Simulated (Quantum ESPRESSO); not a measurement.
## Cd: equation of state with LDA

Cd:

```xyz
2
Lattice="2.9789 0.0000 0.0000 -1.4894 2.5798 0.0000 0.0000 0.0000 5.6177" Properties=species:S:1:pos:R:3 pbc="T T T"
Cd    1.4894    0.8599    4.2132
Cd    0.0000    1.7199    1.4044
```

```yaml
Program: Quantum ESPRESSO 7.5
Task: equation of state
Functional: LDA
Potentials_or_basis: GBRV 1.5 LDA
Cutoff: 612 eV
Density_cutoff: 4898 eV
k_mesh: 10 × 10 × 5
Occupations: fermi-dirac, width 0.05 eV
Spin: no spin polarisation
```

- Equilibrium volume: 20.16 Å³/atom (rough: see the caveat)
- Bulk modulus at fixed shape and positions: 75 GPa (rough)

Energy against volume, from the lowest point:
```
volume (Å³/atom)  energy (meV/atom)
          20.290               0.00
          20.722               3.32
          21.154              10.09
          21.585              20.02
          22.017              32.53
          22.449              47.34
          22.880              64.01
```

All runs of the series together: 74 s on 2 threads of Intel(R) Xeon(R) Platinum 8488C (Sapphire Rapids), with other jobs on the host.

Caveat: the minimum lies near or beyond the end of the volumes run; the cell was scaled at fixed shape and fractional positions, which overstates the stiffness of a crystal with free parameters, most of all of layers and chains.
